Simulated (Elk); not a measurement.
**How settings move the results for YAs**

```
CELL_PARAMETERS angstrom
0.00000 2.91294 2.91294
2.91294 0.00000 2.91294
2.91294 2.91294 0.00000
ATOMIC_POSITIONS crystal
Y 0.00000 0.00000 0.00000
As 0.50000 0.50000 0.50000
```

Atoms are numbered in the order listed.

The cell is the one relaxed in the Materials Project (mp-933), not relaxed further here; entries there can be hypothetical.

Sphere radii of the base run: Y 2.60, As 2.40 bohr.

Computed with Elk 11.2.3 with local patches, DFT, PBE, all-electron APW+lo, Dirac cores, scalar-relativistic bands.

Settings: a Γ-centred 9×9×9 k mesh, Fermi–Dirac smearing of 0.0544 eV, R·Kmax = 8 on the mean sphere radius, lmax = 10, no spin polarisation; no run of a second program bears this one out, and levels, gaps and moments can depend on Elk's basis and start. One setting is then changed at a time.

```json
{"k mesh": "9×9×9 (base)", "free energy less the base's (meV/atom)": "0.0", "Y1 1s below the Fermi level (eV)": "16854.83", "charge in the sphere of Y1 (e)": "36.768", "loops": "18", "basis size at Γ": "202"}
{"k mesh": "2×2×2", "free energy less the base's (meV/atom)": "?", "Y1 1s below the Fermi level (eV)": "16854.69", "charge in the sphere of Y1 (e)": "36.797", "loops": "16", "basis size at Γ": "202"}
{"k mesh": "7×7×7", "free energy less the base's (meV/atom)": "0.2", "Y1 1s below the Fermi level (eV)": "16854.72", "charge in the sphere of Y1 (e)": "36.768", "loops": "17", "basis size at Γ": "202"}
```

Q: What belongs in the row "2×2×2", column "free energy less the base's (meV/atom)"?

A: 518.

Cost: 3 timed runs behind this (inputs of 2 atoms) needed 14 to 60 s of wall time each, on one thread (processor not recorded). Launch command of the longest: `OMP_NUM_THREADS=1 elk`.
